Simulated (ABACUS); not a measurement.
Crystal: TaSe2.

```
Ta Se
1.0
     3.50985    0.00000    0.00000
    -1.75492    3.03962    0.00000
     0.00000    0.00000    6.59960
Ta Se
1 2
Cartesian
  0.0000 0.0000 0.0000
  0.0000 2.0264 1.6275
  1.7549 1.0132 4.9721
```

The cell is a database's computed one.

- Program: ABACUS 3.10.1
- Task: single point
- Functional: PBE
- Potentials or basis: PseudoDojo NC SR 0.4.1 PBE standard
- Cutoff: 1361 eV
- Density cutoff: 5442 eV
- Basis: DZP LCAO (the cutoffs set its grid)
- k mesh: 9 × 9 × 4
- Occupations: fermi-dirac, width 0.05 eV
- Spin: no spin polarisation

On this cell: pressure 2.4 GPa; largest force 0.460 eV/Å; band gap on the k mesh none (metal or under the smearing width).

The same run follows on a disturbed copy (atoms moved at random, drawn with an rms of 0.05 Å):

```
CELL_PARAMETERS angstrom
3.50985 0.00000 0.00000
-1.75492 3.03962 0.00000
0.00000 0.00000 6.59960
ATOMIC_POSITIONS crystal
Ta 0.98285 0.99040 0.99719
Se 0.32553 0.67852 0.24461
Se 0.66716 0.33483 0.75436
```

Task: What does the disturbed cell give?

Result: The energy (extrapolated to zero smearing) moves by +9.1 meV/atom; pressure 3.2 GPa; largest force 0.822 eV/Å; band gap on the k mesh none (metal or under the smearing width).

Forces in eV/Å, atoms in the order of the input:
```
Ta   0.133  0.328  0.321
Se   0.104 -0.259  0.463
Se  -0.237 -0.070 -0.784
```

Stress tensor (GPa, compression positive):
```
 2.69 -0.52  1.23
-0.52  2.21 -0.69
 1.23 -0.69  4.75
```

Caveats: the atomic orbitals were generated for these runs and aren't a published set; the basis of atomic orbitals isn't converged, which shifts pressures, moduli and gaps; this functional lacks dispersion, which binds the layers, so the pressure and a relaxed spacing across them are unreliable (some runs).

Timing: of two timed runs behind this (PBE single point; inputs of 3 atoms), the shorter took 6.4 s of wall time and the longer 11 s, on 4 MPI ranks of AMD EPYC 7B13 (Zen 3). Launch command: `OMP_NUM_THREADS=1 mpirun -np 4 abacus > log`. The hosts were shared, so the times are rough.
